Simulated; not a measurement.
## Calculated electric field gradients for LiAlH4

The cell is a computed structure from the Materials Project (it need not be an observed phase), atoms as given.

Space group Pnma (No. 62); a = 6.5511, b = 5.4027, c = 6.7764 Å.

| site | Wyckoff | site symmetry | x | y | z |
| --- | --- | --- | --- | --- | --- |
| Li | 4c | .m. | 0.2460 | 0.2500 | 0.2471 |
| Al | 4c | .m. | 0.5089 | 0.2500 | 0.8269 |
| H9 | 4c | .m. | 0.3029 | 0.2500 | 0.9637 |
| H13 | 4c | .m. | 0.7122 | 0.2500 | 0.9661 |
| H17 | 8d | 1 | 0.4927 | 0.0147 | 0.2917 |

One atom of each set is listed.

Method: Kohn–Sham DFT, r2SCAN, plane waves and PAW, scalar-relativistic, 500 eV cutoff, Γ-centred 4×5×4 k-points, Fermi–Dirac smearing 0.02 eV.

C_Q = eQV_zz/h, which is 24.18 MHz for Q = 1 b and V_zz = 10²¹ V/m²; η = (V_xx − V_yy)/V_zz. ν_Q = 3|C_Q|/[2I(2I − 1)].

Li-7: I = 3/2, Q = -40.10 mb; 27Al: I = 5/2, Q = 146.6 mb; 2H: I = 1, Q = 2.858 mb. Nuclear quadrupole moments: year-2017 set (Pyykkö).

Question: Which values are expected at the nuclei?

Answer: 

```tsv
site	atoms	first shell	C_Q (MHz)	η	ν_Q (MHz)
Li	4	6 H at 1.96–2.11 Å	0.065	0.99	0.032
Al	4	4 H at 1.63–1.64 Å	4.61	0.41	0.692
H9	4	1 Al at 1.64 Å, 1 Li at 1.96 Å, angle 135°; also 3 Al at 2.76–3.29 Å, 2 Li at 3.09 Å	0.066	0.16	0.099
H13	4	1 Al at 1.63 Å, 1 Li at 1.96 Å, angle 132°; also 1 Al at 2.78 Å, 2 Li at 3.08 Å	0.065	0.18	0.098
H17	8	1 Al at 1.64 Å, 2 Li at 2.08–2.11 Å	0.059	0.22	0.088
```

At H9 and H13 V_zz points along the shorter of its two bonds, to Al (within 8°) in each case. At H17 V_zz points along its shortest bond, to Al (within 5°).

With these PAW files V_zz is typically within 2 to 3 % of all-electron values, but misses above 10 % occur on Al, Li. Where η is near 1 the sign of V_zz means little.

The run took 53 s of wall time (53 s of CPU time) and 0.95 GiB at its peak, on 1 thread of Arm Neoverse V1 (aarch64; 28 cores open to the job, memory cap 2.5 GiB, no GPU), a shared host with a load of 0.9 a core.
